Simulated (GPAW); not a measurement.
Runs of GPAW 26.7.0 on ZnS. It takes space group F-43m (No. 216, cubic). Conventional cell: a = 5.404 Å, b = 5.404 Å, c = 5.404 Å, α = 90.00°, β = 90.00°, γ = 90.00°. Around Zn (site symmetry -43m) lie 4 S at 2.34 Å. Around S (site symmetry -43m) lie 4 Zn at 2.34 Å. 

```csv
task,level,potentials or basis,cell,k mesh,cutoff (eV),maxiter,band path,band points,optimizer,fmax,other keys,gap on the mesh (eV),pressure (GPa),V0 of scaled cells (Å³/atom),B0 (GPa)
single point,TB-mBJ,"GPAW PAW data sets for LDA (gpaw-data 1.2.1), pw",as given,7 × 7 × 7,600,150,-,-,-,-,-,3.66,-,-,-
single point,PBE,"GPAW PAW data sets (gpaw-data 1.2.1), pw",as given,5 × 5 × 5,600,100,-,-,-,-,"several, not listed",2.10,1.7,-,-
equation of state,revPBE+D3(BJ),"the program's PAW data sets (release 1.2.1) made for this functional, pw",as given,7 × 7 × 7,600,150,-,-,-,-,-,-,-,19.23,(a)
band structure,PBEsol,"PAW data sets generated in the run's folder for this functional, pw",as given,9 × 9 × 9,600,150,"GXWKGLUWLK,UX",100,-,-,-,(b),-2.0,-,-
relaxation of cell and atoms,PBE,"GPAW PAW data sets (gpaw-data 1.2.1), pw",relaxed,9 × 9 × 9,600,150,-,-,BFGS,0.02 eV/Å,-,2.01,0.0,-,-
single point,PBE,"GPAW PAW data sets (gpaw-data 1.2.1), pw",as given,7 × 7 × 7,900,80,-,-,-,-,"several, not listed",2.10,1.7,-,-
equation of state,SOGGA,"PAW data sets generated in the run's folder for this functional, pw",as given,7 × 7 × 7,600,150,-,-,-,-,-,-,-,19.18,80
```

Alike in all rows: no spin polarisation; smearing fermi-dirac 0.05 eV.

Q: Estimate the missing entries.

A: (a) 78; (b) 1.97.

Caveats: a model potential gives levels but no total energy (some runs); the PAW data sets were made with another functional, which shifts forces and pressure a little (some runs); the real-space grid changes only in steps as the cell moves (some runs).

Wall-clock times with 2 atoms in the input: PBE single point (2 runs), 7.9 to 20 s each; PBE cell relaxation, 56 s; PBEsol band structure, 62 s; TB-mBJ single point, 64 s; revPBE+D3(BJ) equation of state, 88 s; SOGGA equation of state, 89 s. They ran on one thread of Arm Neoverse V1. The times give a sense of scale, and aren't a controlled comparison. The hosts were shared with other jobs, which can slow a run.
